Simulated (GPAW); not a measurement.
# BiAu (P1) in GPAW: single point with PBE

Aim: the single point of BiAu with PBE.

All numbers are computed with GPAW 26.7.0; they aren't measurements. Logs are shortened: lines on timing, memory, paths and dates and some standing lists are left out, and cuts for length are marked. The log counts tension as positive stress, the text compression.

### Step 1. The cell of the first run

The typed cell holds 2 atoms: a = 3.128 Å, b = 3.128 Å, c = 5.706 Å, α = 91.18°, β = 91.18°, γ = 89.42°.

The cell comes from a database or a generator and needn't be the stable form of this composition.

### Step 2. Single point, PBE (atoms moved at random, drawn with an rms of 0.05 Å)

run.py reads:

```python
from ase import Atoms
from ase.dft.bandgap import bandgap
from ase.io import write
from ase.units import GPa
from gpaw import GPAW, PW

atoms = Atoms(['Bi', 'Au'],
              cell=[[2.2231616056, -2.200952, 0.0],
                    [2.2231616056, 2.200952, 0.0],
                    [-0.1656758554, 0.0, 5.703555962]],
              scaled_positions=[[-0.017799, 0.003765, 0.504261],
                                [-0.009897, -0.008663, -0.007306]],
              pbc=True)

calc = GPAW(mode=PW(600),
            xc='PBE',
            kpts={'size': (9, 9, 5), 'gamma': True},
            occupations={'name': 'fermi-dirac', 'width': 0.05},
            nbands=24,
            convergence={'density': 1e-05, 'energy': 1e-05},
            maxiter=150,
            txt='gpaw.txt')
atoms.calc = calc
energy = atoms.get_potential_energy()
forces = atoms.get_forces()
stress = atoms.get_stress()
calc.write('gs.gpw')
write('result.traj', atoms)
print(f'Energy: {energy:.6f} eV')
print('Forces (eV/A):')
print(forces.round(4))
print('Stress (GPa):', (stress / GPa).round(3))
print('Fermi level:', round(calc.get_fermi_level(), 4), 'eV')
print(f'Gap: {bandgap(calc)[0]:.4f} eV, direct: {bandgap(calc, direct=True)[0]:.4f} eV')
```

Potentials or basis: GPAW PAW data sets (gpaw-data 1.2.1), pw.

Started as:

```bash
$ OMP_NUM_THREADS=1 python run.py
```

gpaw.txt:

```text
__  _  _
 | _ |_)|_||  |
 |__||  | ||/\| - 26.7.0

Input parameters:
  mode=PW(ecut=600.0),
  convergence={'density': 1e-05, 'energy': 1e-05},
  kpts=MonkhorstPack(size=(9, 9, 5), gamma=True),
  maxiter=150,
  nbands=24,
  occupations=Occupations(name='fermi-dirac', width=0.05),
  xc=XC(name='PBE')

Diagonalizing LCAO Hamiltonian
Converting LCAO to pw mode

       Bi

       Au

Atoms  # Å, Bohr magnetons
|   | symbol |         x |        y |         z |    initial magnetic moments |
|---|--------|-----------|----------|-----------|-----------------------------|
| 0 |     Bi | -0.114744 | 0.047461 |  2.876081 | ( 0.0000,  0.0000,  0.0000) |
| 1 |     Au | -0.040051 | 0.002716 | -0.041670 | ( 0.0000,  0.0000,  0.0000) |

Unit cell  # Å
| periodic |         x |         y |        z |  lengths |    angles |
|----------|-----------|-----------|----------|----------|-----------|
|      yes |  2.223162 | -2.200952 | 0.000000 | 3.128360 | 91.182328 |
|      yes |  2.223162 |  2.200952 | 0.000000 | 3.128360 | 91.182328 |
|      yes | -0.165676 |  0.000000 | 5.703556 | 5.705962 | 89.424741 |

Number of symmetries: 1
Symmetry operations  # r_c * U_cc + t_c -> r_c
|   | kind |            matrix            |
|---|------|------------------------------|
| 0 |  E   |  1, 0, 0,  0, 1, 0,  0, 0, 1 |

BZ-sampling:
  Number of BZ points: 405
  Number of IBZ points: 203

  Monkhorst-Pack size: [9, 9, 5]
  Monkhorst-Pack shift: [0, 0, 0]

K-points  # in reciprocal-cell coordinates
|     |                                coordinates |     weight |
|-----|--------------------------------------------|------------|
|   0 | (  0.00000000,   0.00000000,   0.00000000) | 0.00246914 |
|   1 | (  0.00000000,   0.00000000,   0.20000000) | 0.00493827 |
|   2 | (  0.00000000,   0.00000000,   0.40000000) | 0.00493827 |
|   3 | (  0.00000000,   0.11111111,  -0.40000000) | 0.00493827 |
|   4 | (  0.00000000,   0.11111111,  -0.20000000) | 0.00493827 |
|   5 | (  0.00000000,   0.11111111,   0.00000000) | 0.00493827 |
|   6 | (  0.00000000,   0.11111111,   0.20000000) | 0.00493827 |
|   7 | (  0.00000000,   0.11111111,   0.40000000) | 0.00493827 |
|   8 | (  0.00000000,   0.22222222,  -0.40000000) | 0.00493827 |
|   9 | (  0.00000000,   0.22222222,  -0.20000000) | 0.00493827 |
| ... |                                            |            |
| 202 | (  0.44444444,   0.44444444,   0.40000000) | 0.00493827 |

Plane wave coefficients: 1880
Cutoff: 600.0 eV

Spin-components: 1 (collinear spins)
Bands:           24
Projectors:      12
Spin-degeneracy: 2
Datatype:        complex128

Parallelization:
  kpt:    1
  domain: 1
  band:   1

Density:
  Valence electrons: 26.0
  Components: 1
  Grid points: [18 18 35]
  Charge: 0.0  # |e|

Potential:
  Grid points: [18 18 35]

species:
  Bi:
    name:    Bismuth
    Z:       83.0
    valence: 15
    core:    68
    charge:  0.0  # [|e|]
    compensation charges:
      type: gauss
      rc: 0.38  # [Å]
      lmax: 2
    cutoffs:
      filter: 2.23  # [Å]
      core: 2.33  # [Å]
    projectors
    | kind |    occ | energy [eV] | rcut [Å] |
    |------|--------|-------------|----------|
    |   6s |  2.000 |     -14.385 |    1.286 |
    |   6p |  3.000 |      -4.580 |    1.275 |
    |   5d | 10.000 |     -27.119 |    1.349 |
    |    s |        |      12.827 |    1.286 |
    |    p |        |      22.631 |    1.275 |
    |    d |        |       0.093 |    1.349 |

    Using partial waves for Bi as LCAO basis

  Au:
    name:    Gold
    Z:       79.0
    valence: 11
    core:    68
    charge:  0.0  # [|e|]
    compensation charges:
      type: gauss
      rc: 0.42  # [Å]
      lmax: 2
    cutoffs:
      filter: 2.33  # [Å]
      core: 2.81  # [Å]
    projectors
    | kind |    occ | energy [eV] | rcut [Å] |
    |------|--------|-------------|----------|
    |   6s |  1.000 |      -5.728 |    1.323 |
    |   6p |  0.000 |      -0.775 |    1.323 |
    |   5d | 10.000 |      -6.891 |    1.323 |
    |    s |        |      21.484 |    1.323 |
    |    p |        |      26.436 |    1.323 |
    |    d |        |      20.321 |    1.323 |

    Using partial waves for Au as LCAO basis

Reference energy: -1101446.654062  # eV

eigensolver:
  PPCG
  Converge bands: occupied
  niter=2

density mixing:
  MSR1-Mixer
  Pratt-step length: 0.05
  Maximum mixing coefficient: 0.75
  Old densities: 10
  SVD Regularization: 0.005
  Good broyden scale: 1.0
  Trust region scale: 1.0
  Backstep threshold: 4.0
  History deletion threshold: 6.0
  Fourier metric: weight=20.0, sigma=0.015

occupation numbers:
  Fermi-Dirac:
    width: 0.0500  # eV

poisson solver:
  ecut: 4800.0  # eV

xc functional:
  name: PBE with 2 nearest neighbor stencil

convergence criteria:
- Maximum integral of absolute [dens]ity change: 1e-05 electrons / valence electron
- Maximum [total energy] change in last 3 cyles: 1e-05 eV / valence electron
- Maximum integral of absolute [eigenst]ate change: 4e-08 eV^2 / valence electron
maximum number of iterations: 150

SCF iterations
|iter     | |      energy | eigst |  dens |
|---------|-|-------------|-------|-------|
|iter:   1| |   -7.660914 | -0.29 |       |
|iter:   2| |   -7.593037 | -2.54 | -1.37 |
|iter:   3| |   -7.425046 | -2.33 | -1.42 |
|iter:   4| |   -7.419562 | -3.18 | -1.90 |
|iter:   5| |   -7.421764 | -3.94 | -2.32 |
|iter:   6| |   -7.421962 | -4.25 | -2.63 |
|iter:   7| |   -7.421961c| -6.01 | -3.50 |
|iter:   8| |   -7.421962c| -6.59 | -3.92 |
|iter:   9| |   -7.421963c| -7.80c| -4.76 |
|iter:  10| |   -7.421963c| -7.67c| -5.05c|

Converged in 10 steps
Energy contributions relative to reference atoms: (reference = -1101446.654062)

Energy contributions:
  Kinetic:           6.458989
  Coulomb:          -7.027067
  Zero:             -1.395110
  External:          0.000000
  Xc:               -5.454542
  Entropy:          -0.008465
  Spinorbit:         0.000000
  ----------------------------
  Free energy:      -7.426195
  Extrapolated:     -7.421963

dipole moment: (13.828654, -16.462824, 18.645368)  # |e|*Ang

Fermi level: 6.355
Eigenvalues  # (at kpt = [0.000, 0.000, 0.000])
| band index |      eig [eV] | occ [0-2] |
|------------|---------------|-----------|
|          0 |       -17.033 |     2.000 |
|        ... |               |           |
|          5 |        -6.608 |     2.000 |
|          6 |         1.480 |     2.000 |
|          7 |         2.072 |     2.000 |
|          8 |         2.755 |     2.000 |
|          9 |         3.423 |     2.000 |
|         10 |         3.428 |     2.000 |
[... 8 lines left out ...]
|         19 |        18.596 |     0.000 |
|         20 |        19.182 |     0.000 |
|        ... |               |           |
|         23 |        22.268 |     0.000 |

No gap
No difference between direct/indirect transitions

Forces  # eV/Ang
|        x |        y |        z |
|----------|----------|----------|
|  0.00988 |  0.01207 | -0.34117 |  # Bi   0
| -0.00988 | -0.01204 |  0.34117 |  # Au   1

Stress tensor  # eV/Ang^3
|         x |         y |         z |
|-----------|-----------|-----------|
| -0.002641 | -0.000051 |  0.000039 |
| -0.000051 | -0.003326 |  0.000201 |
|  0.000039 |  0.000201 | -0.001724 |

# Writing to gs.gpw (mode='')
```

It took 2.1 min on 1 thread of Arm Neoverse V2, shared host; peak memory 0.37 GiB.

What came out:

```
Free energy            : -7.4262 eV
Pressure               : 0.4 GPa
Largest force          : 0.342 eV/Å
Band gap on the k mesh : none (metal or under the smearing width)
```

Forces in eV/Å, atoms in the order of the input:
```
Bi   0.010  0.012 -0.341
Au  -0.010 -0.012  0.341
```

Stress tensor (GPa, compression positive):
```
 0.42  0.01 -0.01
 0.01  0.53 -0.03
-0.01 -0.03  0.28
```

Levels at points of the mesh, in eV from the Fermi level:
| k point | band 9 | band 10 | band 11 | band 12 | band 13 | band 14 | band 15 | band 16 | band 17 | band 18 |
| --- | --- | --- | --- | --- | --- | --- | --- | --- | --- | --- |
| (0.00, 0.00, 0.00) | -3.60 | -2.93 | -2.93 | -2.68 | -2.22 | 4.38 | 4.42 | 9.09 | 9.52 | 10.01 |

Caveat: with these Cu and Au data sets, volumes or pressures lay over 1.5 % or 2 GPa off other programs in two to four cells of ten; spin-orbit coupling is left out, which moves the levels of the heavy elements.
